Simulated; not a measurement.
Sn2Pt:

```
Pt Sn
1.0
     0.00000    3.21250    3.21250
     3.21250    0.00000    3.21250
     3.21250    3.21250    0.00000
Pt Sn
1 2
Direct
  0.00000 0.00000 0.00000
  0.75000 0.75000 0.75000
  0.25000 0.25000 0.25000
```

Base run:

* Program: an electronic-structure code
* Functional: RPBE
* Potentials or basis: built-in PAW
* Cutoff: 420 eV (not typed: the program's choice for these potentials)
* k mesh: 7 × 7 × 7
* Occupations: fermi-dirac, width 0.05 eV
* Spin: no spin polarisation

Its results: band gap on the k mesh none (metal or under the smearing width); pressure 8.8 GPa.

Question: After a change of settings the same cell gave: band gap on the k mesh none (metal or under the smearing width); pressure 6.5 GPa. Which change was it?
A. functional from RPBE to PBE; occupations from fermi-dirac, width 0.05 eV to gaussian, width 0.012 eV
B. functional from RPBE to revPBE
C. functional from RPBE to r2SCAN; cutoff from 420 eV (not typed: the program's choice for these potentials) to 500 eV (not typed: the program's choice for these potentials)
D. functional from RPBE to BLYP

Answer: A.

Caveats: spin-orbit coupling is left out, which moves the levels of the heavy elements (some runs); the PAW data sets come from PBE, with cores solved anew for the run's functional, which leaves a small shift of forces and pressure (some runs).

Wall-clock times with 3 atoms in the input: PBE single point, 1.4 s; BLYP band structure, 5.8 s; RPBE band structure, 5.9 s; revPBE band structure, 8.7 s; r2SCAN band structure, 10 s. They ran on one thread of Intel Xeon at 2.3 GHz. Each time covers all that its run computed. The hosts were shared, so the times are rough. The program was a development build.
